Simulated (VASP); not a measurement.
# K2S (K2S (Fm-3m)) (Fm-3m) in VASP: vibrations by perturbation theory with PBEsol

Aim: the vibrations by perturbation theory of K2S (K2S (Fm-3m)) with PBEsol.

Everything below comes from runs of VASP 6.6.1. Logs are shortened: lines on timing, memory, paths and dates and some standing lists are left out, and cuts for length are marked.

### Step 1. The cell of the first run

The structure is cubic, space group Fm-3m (No. 225). Conventional cell: a = 7.462 Å, b = 7.462 Å, c = 7.462 Å, α = 90.00°, β = 90.00°, γ = 90.00°. K (site symmetry -43m) has 4 S at 3.23 Å and 6 K at 3.73 Å within 4.3 Å. S (site symmetry m-3m) has 8 K at 3.23 Å within 4.3 Å.

### Step 2. Vibrations by perturbation theory, PBEsol

INCAR

```
SYSTEM = K2S
PREC = Accurate ; ENCUT = 500
EDIFF = 1E-8 ; ISMEAR = 0
SIGMA = 0.01 ; LREAL = .False.
LASPH = .True. ; NELM = 120
ALGO = Normal ; ISIF = 2
LWAVE = .False. ; LCHARG = .True.
GGA = PS ; IBRION = 8
NSW = 1 ; LEPSILON = .True.
GGA_COMPAT = .False.
```

KPOINTS

```
regular mesh
0
Gamma
  6 6 6
  0 0 0
```

POSCAR

```
K2S
1.0
    0.0000000000      3.7311424242      3.7311424242
    3.7311424242      0.0000000000      3.7311424242
    3.7311424242      3.7311424242      0.0000000000
K S
2 1
Direct
    0.7500000000      0.7500000000      0.7500000000
    0.2500000000      0.2500000000      0.2500000000
    0.0000000000      0.0000000000      0.0000000000
```

Potentials or basis: VASP PAW PBE potentials, release 64 (K_sv, S).

On the command line:

```sh
$ cat potpaw_PBE.64/K_sv/POTCAR potpaw_PBE.64/S/POTCAR > POTCAR
$ mpirun -np 1 vasp_std > vasp.out
```

OUTCAR:

```text
SYSTEM = K2S
   PREC = Accurate
   ENCUT = 500
   EDIFF = 1E-8
   ISMEAR = 0
   LREAL = .False.
   LASPH = .True.
   NELM = 120
   ISIF = 2
   GGA = PS
   IBRION = 8
   NSW = 1
   LEPSILON = .True.

 ion  position               nearest neighbor table
   1  0.750  0.750  0.750-   3 3.23   3 3.23   3 3.23   3 3.23   2 3.73   2 3.73   2 3.73   2 3.73
                             2 3.73   2 3.73
   2  0.250  0.250  0.250-   3 3.23   3 3.23   3 3.23   3 3.23   1 3.73   1 3.73   1 3.73   1 3.73
                             1 3.73   1 3.73
   3  0.000  0.000  0.000-   1 3.23   2 3.23   1 3.23   1 3.23   1 3.23   2 3.23   2 3.23   2 3.23

  LATTYP: Found a face centered cubic cell.
 ALAT       =     7.4622848484

  Lattice vectors:

 A1 = (   0.0000000000,   3.7311424242,   3.7311424242)
 A2 = (   3.7311424242,   0.0000000000,   3.7311424242)
 A3 = (   3.7311424242,   3.7311424242,   0.0000000000)

Analysis of symmetry for initial positions (statically):
=====================================================================
 Subroutine PRICEL returns:
 Original cell was already a primitive cell.

 Routine SETGRP: Setting up the symmetry group for a
 face centered cubic supercell.

 Subroutine GETGRP returns: Found 48 space group operations
 (whereof 48 operations were pure point group operations)
 out of a pool of 48 trial point group operations.

The static configuration has the point symmetry O_h .

Analysis of symmetry for dynamics (positions and initial velocities):
=====================================================================
 Subroutine PRICEL returns:
 Original cell was already a primitive cell.

 Routine SETGRP: Setting up the symmetry group for a
 face centered cubic supercell.

 Subroutine GETGRP returns: Found 48 space group operations
 (whereof 48 operations were pure point group operations)
[... 545 lines left out ...]
  x     0.00000     0.00000     0.00000     0.00000     0.00000     0.00000
  y     0.00000     0.00000     0.00000     0.00000     0.00000     0.00000
  z     0.00000     0.00000     0.00000     0.00000     0.00000     0.00000

 PIEZOELECTRIC TENSOR (including local field effects)  for field in x, y, z        (C/m^2)
          XX          YY          ZZ          XY          YZ          ZX
  --------------------------------------------------------------------------------
  x     0.00000     0.00000     0.00000     0.00000     0.00000     0.00000
  y     0.00000     0.00000     0.00000     0.00000     0.00000     0.00000
  z     0.00000     0.00000     0.00000     0.00000     0.00000     0.00000

 BORN EFFECTIVE CHARGES (including local field effects) (in |e|, cummulative output)
 ---------------------------------------------------------------------------------
 ion    1
    1     0.97653    -0.00000     0.00000
    2     0.00000     0.97653     0.00000
    3    -0.00000     0.00000     0.97653
 ion    2
    1     0.97653     0.00000     0.00000
    2    -0.00000     0.97653     0.00000
    3    -0.00000    -0.00000     0.97653
 ion    3
    1    -1.95306     0.00000     0.00000
    2     0.00000    -1.95306     0.00000
    3     0.00000    -0.00000    -1.95306

 INTERNAL STRAIN TENSOR FOR ION    3 for displacements in x,y,z  (eV/Angst):
          X           Y           Z          XY          YZ          ZX
  --------------------------------------------------------------------------------
  x     0.00000     0.00000     0.00000     0.00000     0.00000     0.00000
  y     0.00000     0.00000     0.00000     0.00000     0.00000     0.00000
  z     0.00000     0.00000     0.00000     0.00000     0.00000     0.00000

 SECOND DERIVATIVES (NOT SYMMETRIZED)
 ------------------------------------
               1X          1Y          1Z          2X          2Y          2Z          3X          3Y          3Z
  1X    -1.491491    0.000000    0.000000    0.553933   -0.000000   -0.000000    0.937558    0.000000    0.000000
  1Y     0.000000   -1.491491    0.000000   -0.000000    0.553933    0.000000    0.000000    0.937558    0.000000
  1Z     0.000000    0.000000   -1.491491   -0.000000    0.000000    0.553933    0.000000    0.000000    0.937558
  2X     0.553933   -0.000000   -0.000000   -1.491491    0.000000    0.000000    0.937558    0.000000    0.000000
  2Y    -0.000000    0.553933    0.000000    0.000000   -1.491491    0.000000    0.000000    0.937558    0.000000
  2Z    -0.000000    0.000000    0.553933    0.000000    0.000000   -1.491491    0.000000    0.000000    0.937558
  3X     0.939863    0.000000    0.000000    0.939863    0.000000    0.000000   -1.879725    0.000000    0.000000
  3Y     0.000000    0.939863    0.000000    0.000000    0.939863    0.000000    0.000000   -1.879725    0.000000
  3Z     0.000000    0.000000    0.939863    0.000000    0.000000    0.939863    0.000000    0.000000   -1.879725

 Eigenvectors and eigenvalues of the dynamical matrix
 ----------------------------------------------------

   1 f  =    4.493051 THz    28.230673 2PiTHz  149.872055 cm-1    18.581758 meV
             X         Y         Z           dx          dy          dz
      5.596714  5.596714  5.596714     0.367714    0.098354    0.016383
      1.865571  1.865571  1.865571     0.367714    0.098354    0.016383
      0.000000  0.000000  0.000000    -0.813069   -0.217476   -0.036225
[... 43 lines left out ...]
   9 f/i=    0.002503 THz     0.015730 2PiTHz    0.083506 cm-1     0.010353 meV
             X         Y         Z           dx          dy          dz
      5.596714  5.596714  5.596714     0.129489    0.245548    0.527052
      1.865571  1.865571  1.865571     0.129489    0.245548    0.527052
      0.000000  0.000000  0.000000     0.117124    0.222100    0.476722

--------------------------------------------------------------------------------------------------------

 MACROSCOPIC STATIC DIELECTRIC TENSOR IONIC CONTRIBUTION
 ------------------------------------------------------
           3.537560     0.000000    -0.000000
           0.000000     3.537560     0.000000
          -0.000000     0.000000     3.537560
 ------------------------------------------------------

 ELASTIC MODULI CONTR FROM IONIC RELAXATION (kBar)
 Direction    XX          YY          ZZ          XY          YZ          ZX
 --------------------------------------------------------------------------------
 XX          -0.0000      0.0000      0.0000     -0.0000      0.0000     -0.0000
 YY           0.0000     -0.0000     -0.0000      0.0000     -0.0000      0.0000
 ZZ           0.0000     -0.0000     -0.0000      0.0000     -0.0000      0.0000
 XY          -0.0000      0.0000      0.0000    -12.8676      0.0000     -0.0000
 YZ           0.0000     -0.0000     -0.0000      0.0000    -12.8676      0.0000
 ZX          -0.0000      0.0000      0.0000     -0.0000      0.0000    -12.8676
 --------------------------------------------------------------------------------

 PIEZOELECTRIC TENSOR IONIC CONTR  for field in x, y, z        (C/m^2)
          XX          YY          ZZ          XY          YZ          ZX
  --------------------------------------------------------------------------------
  x    -0.00000    -0.00000    -0.00000     0.00000     0.00000     0.00000
  y    -0.00000    -0.00000    -0.00000     0.00000     0.00000     0.00000
  z    -0.00000     0.00000    -0.00000     0.00000     0.00000    -0.00000
```

OSZICAR:

```text
N       E                     dE             d eps       ncg     rms          rms(c)
DAV:   1     0.154355065836E+03    0.15436E+03   -0.10799E+04   512   0.125E+03
DAV:   2     0.168919545321E+01   -0.15267E+03   -0.15008E+03   576   0.331E+02
DAV:   3    -0.109147902232E+02   -0.12604E+02   -0.12585E+02   968   0.768E+01
DAV:   4    -0.111828668787E+02   -0.26808E+00   -0.26801E+00   704   0.107E+01
[... 270 lines left out ...]
RMM:  11    -0.113095419330E+00   -0.39220E-06   -0.17829E-06  2313   0.187E-04    0.367E-05
RMM:  12    -0.113095278241E+00    0.14109E-06    0.12637E-06  2155   0.817E-05    0.156E-05
RMM:  13    -0.113095281463E+00   -0.32219E-08   -0.21255E-07  2280   0.366E-05    0.330E-06
RMM:  14    -0.113095293816E+00   -0.12353E-07    0.20740E-07  2253   0.164E-05    0.370E-06
RMM:  15    -0.113095296146E+00   -0.23293E-08    0.77125E-08  2189   0.785E-06    0.143E-06
 Linear response finished
```

Wall time 22 min (1 thread of Intel Xeon Platinum 8375C at 2.90GHz (Ice Lake), shared host); peak memory 0.4 GiB.

What came out:

| Item | Value |
| --- | --- |
| Electronic dielectric tensor (diagonal) | 3.16 |
| Born charges (mean of the diagonal) | K +0.98; S -1.95 e |
| Highest phonon frequency at Γ, LO-TO splitting left out | 150 cm⁻¹ |

Phonon frequencies in cm⁻¹ (negative: imaginary):
```tsv
q point	frequencies
(0.000, 0.000, 0.000)	0 0 0 119 119 119 150 150 150
```

Electronic dielectric tensor:
```
3.16 0.00 0.00
0.00 3.16 0.00
0.00 0.00 3.16
```

Born effective charge tensors (e):
atom 1, K
```
0.98 0.00 0.00
0.00 0.98 0.00
0.00 0.00 0.98
```
atom 2, K
```
0.98 0.00 0.00
0.00 0.98 0.00
0.00 0.00 0.98
```
atom 3, S
```
-1.95  0.00  0.00
 0.00 -1.95  0.00
 0.00  0.00 -1.95
```
